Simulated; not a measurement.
## CuNiAu: the effect of functional

The system is CuNiAu.

```
Au Cu Ni
1.0
     2.78196    0.00000    0.00000
    -1.39098    2.40924    0.00000
     0.00000    0.00000    6.42442
Au Cu Ni
1 1 1
Cartesian
  0.0000 1.6062 6.4106
  0.0000 0.0000 2.2545
  1.3910 0.8031 4.1837
```

The cell comes from a database or a generator and needn't be the stable form of this composition.

The cell isn't the ideal one: volume scaled by 1.04.

Alike in all runs:

- Program: an electronic-structure code
- Task: single point
- Potentials or basis: built-in PAW
- k mesh: 11 × 11 × 4
- Occupations: fermi-dirac, width 0.05 eV
- Spin: collinear spin, ferromagnetic start
- Starting moments: [0.0, 0.6, 1.0] μB

Question: One run gave: pressure -17.3 GPa; moment 0.00 μB; largest force 0.08 eV/Å. Which functional did it use?
A. r2SCAN
B. LDA
C. PBE

Answer: B.

| functional | cutoff | pressure (GPa) | moment (μB) | largest force (eV/Å) |
| --- | --- | --- | --- | --- |
| LDA | 420 eV (not typed: the program's choice for these potentials) | -17.3 | 0.00 | 0.08 |
| r2SCAN | 500 eV (not typed: the program's choice for these potentials) | -8.2 | 0.65 | 0.05 |
| PBE | 420 eV (not typed: the program's choice for these potentials) | -4.5 | 0.00 | 0.02 |

Caveats: the PAW data sets come from PBE, with cores solved anew for the run's functional, which leaves a small shift of forces and pressure (some runs); the starting moments weren't kept (some runs); the magnetic or orbital state may not be the lowest (some runs).

Wall time of the runs with 3 atoms in the input: LDA single point, 15 s; PBE single point, 29 s; r2SCAN single point, 44 s. They ran on 2 threads of AMD EPYC 7R13 (Zen 3). Launch command: `dft run input.yaml --threads 2 --pin off --max-ram 5632MiB --backend cpu --events-out ev --progress --plain --runs-dir out`. Each time covers all that its run computed. The hosts were shared, and the program was a development build.
